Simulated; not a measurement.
**YTlO2: from a migration barrier to a jump rate**

Computed with an electronic-structure code, DFT PBE, scalar-relativistic, plane waves, PAW. Cutoff 420 eV, Γ-centred 6×6×4 k-points, Gaussian smearing of 0.05 eV. Spin–orbit coupling is left out, which can shift energies with elements as heavy as these. No spin polarisation.

In a supercell of 16 sites an atom of Y jumps into a neighbouring Y vacancy, a = 3.50 Å from site to site in the perfect crystal, with a cell charge of -3 (uniform background, no finite-size correction). The half-way point, relaxed in its symmetry, lies 1.273 eV above the relaxed vacancy. Take it as the barrier; the order of the saddle wasn't checked, and the cell is small.

With an assumed attempt frequency of 10¹³ s⁻¹, how often does the jump happen, and how fast does the vacancy diffuse?

Transition-state theory gives Γ = ν exp(−E/k_BT), and one such jump direction contributes Γa²/6 to the vacancy's diffusion coefficient averaged over directions:

| T (K) | E/k_BT | Γ (1/s) | Γa²/6 (cm²/s) |
| --- | --- | --- | --- |
| 300 | 49.2 | 4.1 × 10^-9 | 8.4 × 10^-25 |
| 600 | 24.6 | 2.0 × 10^2 | 4.2 × 10^-14 |
| 1000 | 14.8 | 3.8 × 10^6 | 7.9 × 10^-10 |
| 1500 | 9.8 | 5.3 × 10^8 | 1.1 × 10^-7 |

The rate reaches one jump a second at T = E/(k_B ln 10¹³) = 493 K. The number of equivalent jumps multiplies D if they link up through the crystal; a hop between two sites alone gives no long-range diffusion, which then waits on a higher barrier. In either case the atoms' own diffusion carries the vacancy concentration and a correlation factor besides. Rows above the melting point are formal, and so are rows where E/k_BT falls under about 3, since the theory needs rare jumps.

How much does an error of 0.1 eV in the barrier matter?

It multiplies the rate by exp(0.1 eV/k_BT): 48 at 300 K and 3.2 at 1000 K, more than the usual doubt about ν at low temperature.

Cost: 2 runs of about 32 core-minutes in all, on Arm Neoverse V1 (shared hosts).